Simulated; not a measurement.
An input for GaHCl2

```yaml
crystal:
  lattice:
    - [3.1755809232, -6.00595123, 0.0]
    - [3.1755809232, 6.00595123, 0.0]
    - [-0.3367642754, 0.0, 10.0260643884]
  atoms:
    - { symbol: Ga, position: [0.06278381, 0.3269696, 0.07698533] }
    - { symbol: Ga, position: [0.6730304, 0.93721619, 0.42301467] }
    - { symbol: Ga, position: [0.93721619, 0.6730304, 0.92301467] }
    - { symbol: Ga, position: [0.3269696, 0.06278381, 0.57698533] }
    - { symbol: H, position: [0.30928523, 0.42186379, 0.13534585] }
    - { symbol: H, position: [0.57813621, 0.69071477, 0.36465415] }
    - { symbol: H, position: [0.69071477, 0.57813621, 0.86465415] }
    - { symbol: H, position: [0.42186379, 0.30928523, 0.63534585] }
    - { symbol: Cl, position: [0.7459941, 0.96835794, 0.08472533] }
    - { symbol: Cl, position: [0.03164206, 0.2540059, 0.41527467] }
    - { symbol: Cl, position: [0.2540059, 0.03164206, 0.91527467] }
    - { symbol: Cl, position: [0.96835794, 0.7459941, 0.58472533] }
    - { symbol: Cl, position: [0.07324636, 0.43823599, 0.85768001] }
    - { symbol: Cl, position: [0.56176401, 0.92675364, 0.64231999] }
    - { symbol: Cl, position: [0.92675364, 0.56176401, 0.14231999] }
    - { symbol: Cl, position: [0.43823599, 0.07324636, 0.35768001] }
kpoints:
  mp_grid: { grid: [5, 5, 3] }
scf:
  occupations: { method: tetrahedron }
hamiltonian:
  xc: pbe
  pseudopotentials: { kind: nc }
output:
  forces: true
  stress: true
  populations: true
  efg:
    quadrupole_moments_barn: { Ga: 0.107, H: 0.00285783, Cl: -0.08112 }
```

```sh
dft run input.yaml --threads 1 --pin off --max-ram 3072MiB --backend cpu --events-out ev --progress --plain --runs-dir out
```

Q: Does this calculation finish, and if not, why?

A: The program refused the input. The program says:

```
Error: output.efg without hamiltonian.pseudopotentials.kind: paw|paw_fr|all_electron or hamiltonian.pseudopotentials.kind: all_electron — the all-electron EFG reconstruction needs the PAW one-centre densities; drop the efg request, or set kind: paw (paw_fr under spin-orbit coupling) (under a functional that reads the kinetic-energy density, kind: paw is refused in some combinations and carries risks of its own in the rest: see hamiltonian.xc for the refusals and hamiltonian.pseudopotentials.kind for the risks, both in the input reference; kind: paw is refused beside gw.static_remainder)
```

Against a sound input the change was `scf.occupations.width`: 0.02 → not typed; `scf.occupations.method`: fermi_dirac → tetrahedron; `hamiltonian.pseudopotentials`: {kind: paw, frozen_core: stored} → {kind: nc}. The message points to `hamiltonian.pseudopotentials`.

With the sound settings the run converges and gives V_zz (10²¹ V/m²) Ga -17.65 (η 0.45), H 1.24 (η 0.01), Cl9 18.17 (η 0.16), Cl13 -14.31 (η 0.36); a site carries the number of its first atom in the input.
